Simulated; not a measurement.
Theory: DFT PBE, scalar-relativistic, plane waves, PAW. Settings: cutoff 420 eV, Γ-centred meshes spaced at most about 0.3 Å⁻¹ (2π included), Gaussian smearing. No spin polarisation.

Temperature and zero-point effects are left out.

Problem. Which of these relaxed structures of MgO is the lowest in energy?
A.

```
Mg O
1.0
     5.39262    0.00000    0.00000
     0.00000    5.39262    0.00000
     0.00000    0.00000    5.39262
Mg O
4 4
Direct
  0.87500 0.87500 0.87500
  0.62500 0.12500 0.37500
  0.12500 0.37500 0.62500
  0.37500 0.62500 0.12500
  0.37500 0.37500 0.37500
  0.12500 0.62500 0.87500
  0.62500 0.87500 0.12500
  0.87500 0.12500 0.62500
```

B.

```
Mg O
1.0
     1.49793    0.86483   19.97483
    -1.49793    0.86483   19.97483
     0.00000   -1.72966   19.97483
Mg O
8 8
Direct
  0.37563 0.37563 0.37563
  0.62437 0.62437 0.62437
  0.79230 0.79230 0.79230
  0.20770 0.20770 0.20770
  0.91540 0.91540 0.91540
  0.08460 0.08460 0.08460
  0.50000 0.50000 0.50000
  0.00000 0.00000 0.00000
  0.14615 0.14615 0.14615
  0.85385 0.85385 0.85385
  0.43845 0.43845 0.43845
  0.56155 0.56155 0.56155
  0.31288 0.31288 0.31288
  0.68712 0.68712 0.68712
  0.26919 0.26919 0.26919
  0.73081 0.73081 0.73081
```

Solution. B. The other, A, lies 0.45 eV/atom higher. Forms: B R-3m; A P4_132. Counting O atoms around Mg (those within 1.25 times the shortest such distance or 1.15 times the sum of covalent radii): B has Mg 6; A has Mg 3. Origin: A, invented; B, reached from a Materials Project cell. The lowest form computed isn't among them: it has the rock salt type, space group Fm-3m (No. 225), 9.6 Å³/atom, is reached from a Materials Project cell and lies 60 meV/atom below the best shown.

Cells relaxed within their symmetry can be saddle points. Some types were kept out of the candidates beforehand, so the set may lack a known form.
